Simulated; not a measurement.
LaC2: the effect of functional

The system is LaC2.

```
La C
1.0
    -1.96700    1.96700    3.28600
     1.96700   -1.96700    3.28600
     1.96700    1.96700   -3.28600
La C
1 2
Direct
  0.00000 0.00000 0.00000
  0.59700 0.59700 0.00000
  0.40300 0.40300 0.00000
```

Alike in all runs:

* Program: an electronic-structure code
* Task: band structure
* Potentials or basis: all-electron LAPW, scalar-relativistic
* Basis error allowed: 0.002 eV/atom
* k mesh: 10 × 10 × 10
* Occupations: fermi-dirac, width 0.05 eV
* Spin: no spin polarisation

Question: One run gave: pressure -3.8 GPa; largest force 0.77 eV/Å. Which functional did it use?
A. r2SCAN
B. PBEsol
C. LDA

Answer: C.

```csv
functional,cutoff,pressure (GPa),largest force (eV/Å)
PBEsol,596 eV (chosen from the basis error),-1.1,1.28
LDA,600 eV (chosen from the basis error),-3.8,0.77
r2SCAN,595 eV (chosen from the basis error),1.8,0.76
```

Caveats: forces of over 1 eV/Å show positions far from the minimum, so gaps and moduli don't describe the material at rest (some runs).

Wall-clock times with 3 atoms in the input: PBEsol band structure, 41 s; LDA band structure, 42 s; r2SCAN band structure, 46 s. They ran on 4 threads of Arm Neoverse V1. Each time covers all that its run computed. The hosts were shared with other jobs. The program was a development build.
